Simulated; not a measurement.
MnAlGe:

```
Ge Mn Al
1.0
     3.91400    0.00000    0.00000
     0.00000    3.91400    0.00000
     0.00000    0.00000    5.93300
Ge Mn Al
2 2 2
Cartesian
  0.0000 1.9570 4.2718
  1.9570 0.0000 1.6612
  1.9570 1.9570 0.0000
  0.0000 0.0000 0.0000
  0.0000 1.9570 1.6197
  1.9570 0.0000 4.3133
```

Base run:

| Item | Value |
| --- | --- |
| Program | unnamed code |
| Functional | PBEsol |
| Potentials or basis | built-in PAW |
| Cutoff | 420 eV (not typed: the program's choice for these potentials) |
| k mesh | 7 × 7 × 5 |
| Occupations | fermi-dirac, width 0.05 eV |
| Spin | no spin polarisation |

Its results: band gap on the k mesh none (metal or under the smearing width); pressure -8.4 GPa; largest force 0.877 eV/Å.

Task: The run is repeated on the same cell with these changes: spin from no spin polarisation to collinear spin, ferromagnetic start. What comes out?

Result: Band gap on the k mesh none (metal or under the smearing width); pressure -5.6 GPa; net moment 3.45 μB per cell; site moments Ge -0.05; Mn +1.75; Al -0.02 μB; largest force 0.759 eV/Å.

Caveats: the PAW data sets come from PBE, with cores solved anew for the run's functional, which leaves a small shift of forces and pressure.

Run times: of two timed runs behind this (PBEsol single point; inputs of 6 atoms), the shorter took 3.5 s of wall time and the longer 12 s, on 2 threads of Arm Neoverse V1. Launch command: `dft run input.yaml --threads 2 --pin off --max-ram 5632MiB --backend cpu --events-out ev --progress --plain --runs-dir out`. The hosts were shared, and the program was a development build.
